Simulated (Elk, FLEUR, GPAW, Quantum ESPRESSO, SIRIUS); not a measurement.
**Au: 6 runs at one level of theory**

```
CELL_PARAMETERS angstrom
0.00000 2.03500 2.03500
2.03500 0.00000 2.03500
2.03500 2.03500 0.00000
ATOMIC_POSITIONS crystal
Au 0.00000 0.00000 0.00000
```

Alike in all runs: task equation of state; functional LDA; k mesh 11 × 11 × 11; occupations fermi-dirac, width 0.05 eV; no spin polarisation; no spin-orbit coupling. LDA stands for any of its common fits.

```tsv
program and potentials	plane-wave cutoff (eV)	notes	equilibrium volume (Å³/atom)	bulk modulus (GPa)
Quantum ESPRESSO, PseudoDojo 0.4.1 SR LDA standard	871	-	16.54	195.8
FLEUR, all-electron, FLAPW	-	-	16.58	194.7
GPAW, PAW data sets generated for this functional	600	-	16.89	192.3
Elk, all-electron APW+lo, large basis	-	-	16.58	193.7
Quantum ESPRESSO, GBRV 1.5 LDA	612	-	16.55	196.2
SIRIUS, all-electron FP-LAPW, apw+lo standard	-	-	16.57	194.3
```

The equilibrium volume spans 16.54 (Quantum ESPRESSO, PseudoDojo 0.4.1 SR LDA standard) to 16.89 Å³/atom (GPAW, PAW data sets generated for this functional), with all-electron results at 16.57 to 16.58. The bulk modulus spans 192.3 (GPAW, PAW data sets generated for this functional) to 196.2 GPa (Quantum ESPRESSO, GBRV 1.5 LDA), with all-electron results at 193.7 to 194.7. For a metal such a mesh isn't converged, which the comparison doesn't need.

The functional is the same throughout but for its coding, so the spread measures potentials, basis and numerics; runs on potential files found faulty are left out.

The three all-electron codes agree closely on the volume, and both Quantum ESPRESSO runs fall just below them with slightly higher bulk moduli. The outlier is GPAW, at 16.89 Å³/atom. Its larger cell comes with the lowest bulk modulus, but the softening is much weaker than expected from stretching gold along a single equation of state. This suggests that the PAW description changes the curvature of the energy as well as the position of its minimum. The treatment of the 5d and semicore shells is a likely source, since gold's stiffness reflects cohesion from s–d hybridised states working against the repulsion between nearly filled, extended d shells; the plane-wave basis may also contribute.

LDA overbinds gold slightly, giving too small a volume and too high a bulk modulus. The GPAW volume therefore lies nearer experiment than the all-electron values, but this is probably a cancellation of errors and no sign of a better potential. Closeness to the all-electron LDA result is the relevant test here.

Wall time of the runs: LDA equation of state in Quantum ESPRESSO (2 runs), 75 to 78 s each on one thread. They ran on various AMD EPYC and Arm Neoverse processors. The times give a sense of scale. The hosts were shared with other jobs, which can slow a run. The version of Quantum ESPRESSO was 7.5.
